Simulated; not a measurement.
## Calculated gradients around a point defect for CO2 with Sb replacing O

Defect: Sb replacing O, cell charge -1, 48 atoms; a supercell of CO2 (space group P4_2/mnm) built from a Materials Project structure (computed, not necessarily an observed phase), with the ions relaxed around the defect (PBE).

Space group Amm2 (No. 38); a = 9.3755, b = 11.9564, c = 11.9564 Å.

```csv
site,Wyckoff,site symmetry,x,y,z
C1,2b,mm2,0.5000,0.5000,0.3107
C2,2a,mm2,0.0000,0.5000,0.2513
C3,4e,m..,0.5000,0.7629,0.9856
C4,4d,m..,0.0000,0.7502,0.0003
C7,2b,mm2,0.5000,0.0000,0.2612
C8,2a,mm2,0.0000,0.0000,0.2413
C9,8f,1,0.7619,0.2381,0.2499
C11,4c,.m.,0.7669,0.5000,0.9989
C13,4c,.m.,0.7603,0.5000,0.4970
Sb,2b,mm2,0.5000,0.5000,0.1484
O18,2a,mm2,0.0000,0.5000,0.1538
O19,4e,m..,0.5000,0.7429,0.8898
O20,4d,m..,0.0000,0.7456,0.9029
O23,2b,mm2,0.5000,0.0000,0.1638
O24,2a,mm2,0.0000,0.0000,0.1437
O25,2b,mm2,0.5000,0.5000,0.4111
O26,2a,mm2,0.0000,0.5000,0.3489
O27,4e,m..,0.5000,0.7806,0.0816
O28,4d,m..,0.0000,0.7552,0.0978
O31,2b,mm2,0.5000,0.0000,0.3590
O32,2a,mm2,0.0000,0.0000,0.3388
O33,8f,1,0.7768,0.3347,0.2548
O35,8f,1,0.7741,0.5978,0.9929
O37,8f,1,0.7628,0.5976,0.4976
O39,8f,1,0.7475,0.8589,0.2447
```

One atom of each set is listed; the run and its k-mesh use a cell of 48 atoms with edges of 8.45, 8.45, 9.38 Å.

The numbers come from a DFT calculation (PBE, plane waves and PAW, scalar-relativistic, 420 eV cutoff, Γ-centred 2×2×2 k-points, Fermi–Dirac smearing 0.01 eV, cell charge -1).

Conventions: |V_zz| ≥ |V_yy| ≥ |V_xx|, η = (V_xx − V_yy)/V_zz, C_Q = eQV_zz/h.

Moments used: Q(121Sb) = -543.0 mb; Q(17O) = -25.58 mb. A dash for C_Q marks nuclei without such a moment.

The last gradient column comes from a run on the pure host: its own cell of 6 atoms at the same lattice, PBE, 8×8×7 k-points, ions relaxed with PBE. Small differences can come from the two k-meshes.

Question: List the sites by distance from the defect with their parameters.

Answer: The run is not spin-polarised.

```tsv
site	atoms alike	distance (Å)	V_zz (10²¹ V/m²)	η	C_Q (MHz)	V_zz (η) in the pure host
Sb	1	0.00	39.6	0.13	-520	O 7.23 (0.05)
C1	1	1.94	-3.21	0.32	–	-2.90 (0.05)
C11	2	3.08	-2.93	0.05	–	-2.90 (0.05)
O25	1	3.14	4.16	0.71	-2.57	7.23 (0.05)
O35	4	3.38	7.64	0.23	-4.73	7.23 (0.05)
O27	2	3.45	7.02	0.12	-4.34	7.23 (0.05)
C8	1	6.76	-2.88	0.04	–	-2.90 (0.05)
O24	1	7.55	7.34	0.03	-4.54	7.23 (0.05)
```

The nearest sites are listed, then the nearest (where missing) and the farthest of each element: 8 of 25 sites, with |V_zz| up to 7.52 on the others.

Against the pure host, among the host's own atoms, the gradient tensor moves most on O25 at 3.14 Å, by 3.07 along its most changed direction (V_zz from 7.23 to 4.16); on O24, the farthest listed (7.55 Å), it moves by 0.15.

The impurity has 1 C at 1.94 Å.

The defect repeats with the cell of 48 atoms, so it feels its images. C8 and O24 lie about as near to a second image as to the first, so V_zz and η there (zeros too) aren't those beside a lone defect. The relaxation keeps the site symmetry mm2 of the start, so the impurity can move only along its axis; a start off the site could end lower. A uniform background compensates the cell's charge. Without spin–orbit coupling (the program notes it for Sb) the gradients can shift by some per cent, and by up to a factor of two, as the program warns. With these PAW files V_zz is typically within 2 to 3 % of all-electron values, but misses above 10 % occur on Sb.

The relaxation (8 steps) took 5.2 min of wall time (5.3 min of CPU time) and 1.4 GiB at its peak, on 1 thread of Intel Xeon Platinum 8259CL CPU @ 2.50GHz (Skylake/Cascade Lake) (x86_64; 4 cores open to the job, memory cap 3.0 GiB, no GPU), a shared host with a load of 0.2 a core.
